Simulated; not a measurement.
**WC: B on a C site**

A defect calculation: B on a C site in WC, supercell of 16 sites.

Method: DFT PBE, scalar-relativistic, plane waves, PAW.

1 further run of the same task is left out (set aside as unsound or not needed).

### Step 1. The structure to begin with

Symmetry: P-6m2, No. 187, hexagonal system. The conventional cell has a = 2.922 Å, b = 2.922 Å, c = 2.847 Å, α = 90.00°, β = 90.00°, γ = 120.00°. W (site symmetry -6m2) is surrounded by 6 C at 2.21 Å. C (site symmetry -6m2) has 6 W at 2.21 Å in its first shell of neighbours.

As a file:

```
W C
1.0
     2.92173    0.00000    0.00000
    -1.46087    2.53030    0.00000
     0.00000    0.00000    2.84713
W C
1 1
Direct
  0.00000 0.00000 0.00000
  0.66667 0.33333 0.50000
```

It goes back to an entry of the Materials Project.

This cell was relaxed beforehand with the same method: volume 10.52 Å³/atom, gap on the mesh none (metal).

The perfect supercell (rows 0 0 2; 0 -2 0; 2 2 0 in vectors of this cell) was computed beforehand with the same settings: E(σ→0) = -85088.4730 eV for 16 atoms, gap none (metal).

### Step 2. Making the defect

The atom at (0.250, 0.667, 0.333) of the supercell is replaced. The other atoms start on their ideal sites. Its neighbours are 6 W at 2.21 Å.

### Step 3. Relaxing the defect

Contents of input.yaml:

```yaml
crystal:
  lattice:
    - [0.0, 0.0, 5.6942504921]
    - [2.9217348262, -5.0605931653, 0.0]
    - [2.9217348263, 5.0605931652, 0.0]
  atoms:
    - { symbol: W, position: [0.0, 0.0, 0.0] }
    - { symbol: W, position: [0.5, 0.0, 0.0] }
    - { symbol: W, position: [0.0, 0.5, 0.0] }
    - { symbol: W, position: [0.5, 0.5, 0.0] }
    - { symbol: W, position: [0.0, 0.0, 0.5] }
    - { symbol: W, position: [0.5, 0.0, 0.5] }
    - { symbol: W, position: [0.0, 0.5, 0.5] }
    - { symbol: W, position: [0.5, 0.5, 0.5] }
    - { symbol: B, position: [0.25, 0.6666666667, 0.3333333333] }
    - { symbol: C, position: [0.75, 0.6666666667, 0.3333333333] }
    - { symbol: C, position: [0.25, 0.1666666667, 0.3333333333] }
    - { symbol: C, position: [0.75, 0.1666666667, 0.3333333333] }
    - { symbol: C, position: [0.25, 0.6666666667, 0.8333333333] }
    - { symbol: C, position: [0.75, 0.6666666667, 0.8333333333] }
    - { symbol: C, position: [0.25, 0.1666666667, 0.8333333333] }
    - { symbol: C, position: [0.75, 0.1666666667, 0.8333333333] }
basis:
  ecutwfc: 420
  xc_grid: 2
kpoints:
  mp_grid: { grid: [7, 8, 8], shift: [0.0, 0.0, 0.0] }
hamiltonian:
  xc: pbe
scf:
  occupations: { method: gaussian, width: 0.1 }
output:
  forces: true
  stress: false
  eigenvalues: true
  write_density: true
  write_potential: true
  elf: true
  volumetric_format: npy
relax:
  adjacent_minimum: "off"
  f_tol: 0.025
  max_steps: 45
```

Launch:

```console
> dft run input.yaml --threads 4 --pin off --max-ram 10240MiB --backend cpu --events-out ev --progress --plain --runs-dir out
```

The log of the run, shortened:

```text
Warning: RAYON_NUM_THREADS=4 ignored (pool sized by the plan → 4); use --threads N
[...]
Pseudopotentials: kind: paw
Pseudopotential: W, paw, valence charge 14, recommended cutoff 420 eV (normal), W.paw
Pseudopotential: B, paw, valence charge 3, recommended cutoff 420 eV (normal), B.paw
Pseudopotential: C, paw, valence charge 4, recommended cutoff 420 eV (normal), C.paw
Functional definition: PBE
[...]
Crystal: 16 atoms, lattice volume = 168.387 Å³
Basis set: ecut = 420 eV, 3319 PW (Γ), exchange–correlation on 80×80×80 points (8 copies of the dense FFT grid, shifted against one another)
Bands: 88, of which v1, the nominal top of the filled ones, is band 72 counted from 1 (71 counted from 0)
Symmetry: 12 space group operations
Space group: P-6m2 (ITA 187), of the structure as read, at distance tolerance 5.5e-5 Å
k-points: 40 of 448 (time reversal used)
[...]
SCF iter   1: F=—  HF=-84992.805891 eV  |F-HF|=—  |Δ(HF+E_count)|=         —  Δρ=7.72e-3  dr2=5.08e-2  ethr=1.77e-3  ⟨swp⟩=5.5  Hψ=13325  notcnv=0  defer=56
[...]
relax step   1: F+E_penalty+E_count = -84992.82078280 eV  Δ(F+E_penalty+E_count) = +0.000e0 eV  max|allowed force component| = 3.394e-1 eV/Å  Δτ_max = 0.0000 Å  (6 SCF iters, dr2 threshold 1.56e-5 eV, accepted)
[...]
relax step   2: F+E_penalty+E_count = -84992.81459399 eV  Δ(F+E_penalty+E_count) = +6.189e-3 eV  max|allowed force component| = 3.668e-1 eV/Å  Δτ_max = 0.0216 Å  (5 SCF iters, dr2 threshold 7.20e-6 eV, rejected (line search))
[...]
relax step   3: F+E_penalty+E_count = -84992.83779357 eV  Δ(F+E_penalty+E_count) = -1.701e-2 eV  max|allowed force component| = 1.770e-2 eV/Å  Δτ_max = 0.0100 Å  (6 SCF iters, accepted)
SCF converged after 6 iterations
Free energy (F): -84992.837794 eV
[...]
E sigma→0 (E₀):  -84992.829020 eV
Entropy (-TS):   -0.017547 eV (-1.097 meV/atom)
Fermi energy:    20.010877 eV
[...]
--- Forces (eV/Å), atoms counted from 1 ---
  atom   1  W     -0.00000000    -0.00000000     0.01681457
  atom   2  W     -0.00000000    -0.00000000    -0.01681457
  atom   3  W      0.00379896     0.00219333     0.00906787
  atom   4  W      0.00379896     0.00219333    -0.00906787
  atom   5  W     -0.00379896     0.00219333     0.00906787
  atom   6  W     -0.00379896     0.00219333    -0.00906787
  atom   7  W     -0.00000000    -0.00438667     0.00906787
```

### Step 4. More of the same log: B on a C site (f), charge +0, atoms relaxed at the host's cell

Output, continued, shortened:

```text
  atom   8  W     -0.00000000    -0.00438667    -0.00906787
  atom   9  B      0.00000000    -0.00000000    -0.00000000
  atom  10  C      0.00000000     0.00000000    -0.00000000
  atom  11  C      0.01532605     0.00884850    -0.00000000
  atom  12  C     -0.01100089    -0.00635136    -0.00000000
  atom  13  C     -0.01532605     0.00884850    -0.00000000
  atom  14  C      0.01100089    -0.00635136    -0.00000000
  atom  15  C     -0.00000000    -0.01769700    -0.00000000
[...]
--- Band table (eV; the first three rows and the last of 40) ---
[...]
--- Relaxed structure (3 steps of the walk, 2 accepted, 0 SCFs on fresh bases) ---
  F+E_penalty+E_count = -84992.83779357 eV   max|allowed force component| = 1.770e-2 eV/Å
  atoms:
    - { symbol: W, position: [0.00013586262951053316, -1.965084651273657e-17, 4.6352821541700525e-18] }
[...]
    - { symbol: W, position: [0.5011648008727568, 0.0014791061751883994, 0.5007395530875943] }
    - { symbol: W, position: [-0.001164800872756734, 0.4992604469124058, 0.5007395530875943] }
    - { symbol: W, position: [0.5011648008727568, 0.4992604469124058, 0.5007395530875943] }
    - { symbol: B, position: [0.25000000000000006, 0.6666666666666666, 0.3333333333333333] }
    - { symbol: C, position: [0.7500000000000001, 0.6666666666666666, 0.3333333333333333] }
    - { symbol: C, position: [0.25000000000000006, 0.1672053045708129, 0.33441060914162596] }
    - { symbol: C, position: [0.7500000000000001, 0.16567576743058132, 0.33135153486116287] }
    - { symbol: C, position: [0.25000000000000006, 0.665589390858374, 0.832794695429187] }
    - { symbol: C, position: [0.7500000000000001, 0.668648465138837, 0.8343242325694187] }
    - { symbol: C, position: [0.25000000000000006, 0.16720530457081284, 0.8327946954291872] }
    - { symbol: C, position: [0.7500000000000001, 0.16567576743058138, 0.8343242325694188] }
```

Wall time 37 s (4 threads of Oxide Virtual Turin-like (Zen 5), shared host); peak memory 0.9 GiB.

Step by step:

```
step  energy from step 1 (eV/cell)  largest force component (eV/Å)
   1                        0.0000                          0.3394
  2x                        0.0062                          0.3668
   3                       -0.0170                          0.0177
```

Step 1 is the start. 1 step was tried and not accepted (2; marked x where the table lists them).

The largest move, 0.01 Å, is shared by several atoms, C16 among them.

The maps below use the cell's axes, with the origin moved to put the defect at the centre.

Density in a lattice plane of the grid's cell (edges 5.69 and 5.84 Å, at 0.499 of the third edge), which holds B and C.

Values in e/Å³, 12 rows by 12 columns:
```
1.41 0.94 0.46 0.35 0.52 1.07 1.38 0.93 0.46 0.35 0.52 1.08
0.46 0.43 0.55 0.74 0.49 0.43 0.46 0.42 0.54 0.74 0.50 0.44
0.25 0.31 0.81 1.35 0.63 0.29 0.26 0.31 0.79 1.36 0.64 0.28
0.46 0.43 0.55 0.75 0.52 0.42 0.41 0.42 0.57 0.74 0.50 0.43
1.38 0.93 0.45 0.37 0.49 0.70 0.71 0.67 0.45 0.36 0.51 1.06
1.69 1.35 0.49 0.32 0.52 0.75 0.32 0.77 0.45 0.32 0.60 1.53
1.39 0.94 0.45 0.36 0.49 0.71 0.71 0.67 0.45 0.36 0.51 1.07
0.46 0.43 0.54 0.72 0.52 0.42 0.41 0.42 0.56 0.72 0.49 0.43
0.25 0.31 0.81 1.35 0.63 0.29 0.26 0.31 0.79 1.35 0.64 0.28
0.46 0.43 0.57 0.77 0.50 0.43 0.45 0.42 0.55 0.77 0.51 0.43
1.40 0.94 0.46 0.35 0.52 1.06 1.37 0.93 0.46 0.35 0.52 1.07
1.69 1.34 0.49 0.30 0.61 1.55 1.71 1.35 0.49 0.30 0.60 1.53
```
Columns run along the first of these edges and rows up along the second, over one cell in 12 and 12 even steps from the bottom left corner. Atoms in the plane (fractional): B at (0.49, 0.50), C at (0.99, 0.50), C at (0.49, 1.00), C at (0.99, 0.00).

ELF in the same plane.

Values, 12 rows by 12 columns:
```
0.62 0.75 0.39 0.19 0.51 0.75 0.62 0.76 0.41 0.19 0.50 0.75
0.63 0.39 0.21 0.27 0.20 0.46 0.60 0.38 0.20 0.27 0.20 0.47
0.24 0.14 0.28 0.47 0.20 0.18 0.28 0.15 0.26 0.47 0.21 0.15
0.62 0.39 0.20 0.27 0.25 0.52 0.63 0.45 0.24 0.26 0.20 0.46
0.61 0.75 0.38 0.23 0.55 0.64 0.41 0.68 0.47 0.22 0.49 0.75
0.01 0.65 0.53 0.30 0.64 0.30 0.01 0.47 0.58 0.29 0.63 0.52
0.61 0.75 0.39 0.23 0.55 0.63 0.40 0.68 0.47 0.22 0.49 0.74
0.62 0.40 0.20 0.26 0.25 0.52 0.63 0.46 0.24 0.26 0.20 0.47
0.24 0.14 0.28 0.47 0.20 0.18 0.28 0.15 0.26 0.47 0.21 0.15
0.62 0.39 0.21 0.28 0.20 0.45 0.60 0.38 0.20 0.28 0.20 0.46
0.62 0.75 0.39 0.19 0.50 0.75 0.63 0.76 0.40 0.19 0.49 0.75
0.02 0.65 0.53 0.24 0.64 0.55 0.03 0.68 0.54 0.24 0.64 0.51
```
Columns run along the first of these edges and rows up along the second, over one cell in 12 and 12 even steps from the bottom left corner. Atoms in the plane (fractional): B at (0.49, 0.50), C at (0.99, 0.50), C at (0.49, 1.00), C at (0.99, 0.00).

Both are smooth fields of the valence electrons: close to the nuclei they are not physical.

Maxima of ELF outside the ion cores: 0.81 beside C, off the lines to its neighbours, 0.7 Å from C; 0.81 in the shell around C, 0.7 Å from C; 0.81 on the C–W line, 0.7 Å from C.

### Step 5. Formation energy and levels

| charge | E(defect cell) - E(host) (eV) | formation energy (eV) | moment over the host's (μB) | largest move (Å) | neighbours |
| --- | --- | --- | --- | --- | --- |
| 0 | 95.644 | 0.61 | 0.00 | 0.01 | 6 W at 2.22 Å, 1 C at 2.85 Å |

Atoms are taken from and returned to the elements' standard states: C -250.944 eV, B -155.914 eV an atom at this level.

### Step 6. Outcome

```
                                                  quantity                         value
                                 formation energy, neutral                       0.61 eV
nearest atoms after relaxation, one image of each, neutral  6 W at 2.22 Å, 1 C at 2.85 Å
```

What this shows: Forming the neutral defect takes 0.61 eV with the elements as reservoirs. Spin polarisation was off in the neutral run, so a moment could not show there. A cell of 16 sites leaves finite-size errors of tenths of an eV, or more where the defect fills or empties host bands. A distortion of lower symmetry was not tried. The runs treat W without spin-orbit coupling.
